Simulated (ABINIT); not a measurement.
SnS:

```
Sn S
1.0
     2.07400   -5.74000    0.00000
     2.07400    5.74000    0.00000
     0.00000    0.00000    4.17700
Sn S
2 2
Direct
  0.12000 0.88000 0.75000
  0.88000 0.12000 0.25000
  0.34900 0.65100 0.75000
  0.65100 0.34900 0.25000
```

Measurements of this composition are mostly on another form, of space group No. 62.

Base run:

- Program: ABINIT 10.8.3 (patched build)
- Functional: RPBE
- Potentials or basis: JTH PAW PBE v2.0
- Cutoff: 707 eV
- k mesh: 7 × 7 × 7
- Occupations: fermi-dirac, width 0.05 eV
- Spin: no spin polarisation

Its results: band gap on the k mesh 0.87 eV, indirect (least direct gap 1.01 eV); pressure 0.1 GPa; largest force 0.378 eV/Å.

Problem. The run is repeated on the same cell with these changes: functional from RPBE to revPBE. What comes out?

Solution. Band gap on the k mesh 0.86 eV, indirect (least direct gap 1.00 eV); pressure -0.4 GPa; largest force 0.385 eV/Å.

Caveats: the PAW data sets were made with another functional, which shifts forces and pressure a little; spin-orbit coupling is left out, which moves the levels of the heavy elements; an odd mesh through Γ misses points on the zone boundary, where band edges often lie; the cell was measured hot, at 905 K.

Wall times with 4 atoms in the input: RPBE single point, 5.3 min; revPBE single point, 5.3 min. They ran on one thread of Arm Neoverse V1. Launch command: `abinit run.abi > log 2>&1`. Each time covers all that its run computed. The hosts were shared, so the times are rough.
